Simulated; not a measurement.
Crystal: Al2Au.

```
Au Al
1.0
     0.00000    3.00000    3.00000
     3.00000    0.00000    3.00000
     3.00000    3.00000    0.00000
Au Al
1 2
Direct
  0.00000 0.00000 0.00000
  0.75000 0.75000 0.75000
  0.25000 0.25000 0.25000
```

Base run:

| Quantity | Value |
| --- | --- |
| Program | unnamed code |
| Functional | PBEsol |
| Potentials or basis | all-electron LAPW, scalar-relativistic |
| Cutoff | 228 eV (chosen from the basis error) |
| Basis error allowed | 0.002 eV/atom |
| k mesh | 8 × 8 × 8 |
| Occupations | fermi-dirac, width 0.05 eV |
| Spin | no spin polarisation |

Its results: pressure 0.0 GPa.

After a change of settings the same cell gave: pressure -2.6 GPa. Which change was it?
A. functional from PBEsol to r2SCAN
B. functional from PBEsol to PBE
C. functional from PBEsol to LDA

C.

LDA binds more tightly than PBEsol, so the same cell stands under less pressure.

Cost: 4 timed runs behind this (inputs of 3 atoms) took 8.9 to 10 s of wall time each, on 2 threads of Arm Neoverse V2. The hosts were shared, and the program was a development build.
